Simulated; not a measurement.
**TlF: properties at the relaxed cell**

One table from this session's results is given with a row withheld; the runs are named, their logs left out.

Program: an electronic-structure code. Level of theory: DFT PBE+D3(BJ), scalar-relativistic, plane waves, PAW. These are calculated values, not measurements.

1 further run of the same task is left out (set aside as unsound or not needed).

**The structure to begin with**

The structure is cubic, space group Fm-3m (No. 225). Conventional cell: a = 5.724 Å, b = 5.724 Å, c = 5.724 Å, α = 90.00°, β = 90.00°, γ = 90.00°. Tl (site symmetry m-3m) has 6 F at 2.86 Å as nearest neighbours. F (site symmetry m-3m) is surrounded by 6 Tl at 2.86 Å.

Structure file:

```cif
data_structure
_symmetry_space_group_name_H-M 'P 1'
_symmetry_Int_Tables_number 1
_cell_length_a 4.0481
_cell_length_b 4.0481
_cell_length_c 4.0481
_cell_angle_alpha 120.020
_cell_angle_beta 120.020
_cell_angle_gamma 89.966
_cell_volume 46.89
loop_
_atom_site_label
_atom_site_type_symbol
_atom_site_fract_x
_atom_site_fract_y
_atom_site_fract_z
_atom_site_occupancy
Tl1 Tl 0.00000 0.00000 0.00000 1
F1 F 0.50000 0.50000 0.00000 1
```

It is the result of an earlier relaxation at this level (volume 23.45 Å³/atom; gap on the mesh: 2.31 eV).

The first run:

The input, input.yaml:

```yaml
crystal:
  lattice:
    - [-2.0234634186, 2.0234634186, 2.8633044602]
    - [2.0234634186, -2.0234634186, 2.8633044602]
    - [2.0234634186, 2.0234634186, -2.8633044602]
  atoms:
    - { symbol: Tl, position: [0.0, 0.0, 0.0] }
    - { symbol: F, position: [0.5, 0.5, 0.0] }
basis:
  ecutwfc: 420
kpoints:
  mp_grid: { grid: [10, 10, 10] }
  band_path:
    path:
      - [[0.0, 0.0, 0.0], [0.0, 0.0, 0.5], [0.25, 0.25, 0.25], [0.0, 0.5, 0.0], [0.0, 0.0, 0.0], [0.5, 0.5, -0.5], [0.37485205, 0.62514795, -0.37485205]]
      - [[-0.37485205, 0.37485205, 0.37485205], [0.0, 0.0, 0.0]]
      - [[0.0, 0.0, 0.5], [-0.24970409, 0.24970409, 0.5]]
      - [[0.5, 0.5, -0.24970409], [0.5, 0.5, -0.5]]
    npoints: 14
hamiltonian:
  xc: pbe
  dispersion: d3bj
scf:
  occupations: { method: gaussian, width: 0.02 }
  n_extra_bands: 6
output:
  forces: true
  stress: true
  eigenvalues: true
  populations: true
  dos: { projected: true, de: 0.02, nscf_kmesh: { grid: [15, 15, 15] } }
  bader: true
  write_density: true
  write_potential: true
  elf: true
  volumetric_format: npy
```

Run with:

```
dft run input.yaml --threads 1 --pin off --max-ram 2560MiB --backend cpu --events-out ev --progress --plain --runs-dir out
```

Among the steps run: Electronic structure at the relaxed geometry; The same geometry with r2SCAN; Seeking the band edges over the whole zone (r2SCAN); Eigenvalues a small step from each edge (r2SCAN); Level of theory: PBE+D3(BJ) with spin-orbit coupling; Seeking the band edges over the whole zone (PBE+D3(BJ) with spin-orbit coupling); Eigenvalues a small step from each edge (PBE+D3(BJ) with spin-orbit coupling); The same geometry with LDA.

One of the session's tables, all rows but one given; the rest of the session is left out.

```
                              level  gap (eV)  pressure (GPa)
                         PBE+D3(BJ)      2.31             0.0
                             r2SCAN         ?               ?
PBE+D3(BJ) with spin-orbit coupling      2.14            -0.2
                                LDA      2.15            -5.4
```

Q: Estimate the row for r2SCAN from the others.

As computed: gap (eV): 2.65; pressure (GPa): -2.6. In the column «gap (eV)» it is the highest.

All at the geometry relaxed with the first.

Caveats from the session: Warnings in the runs' records: dispersion switch in reach, relaxed geometry near dispersion switch.

Timing: 8 of the runs behind this (inputs of 2 atoms) took 4.4 to 22 s of wall time each (median 15 s), on one thread (processor not recorded). For example: LDA single point, 16 s; PBE+D3(BJ) single point, 17 s; PBE+D3(BJ) single point with spin-orbit coupling, 21 s; r2SCAN single point, 22 s. This isn't a like-for-like benchmark. The program was a development build.
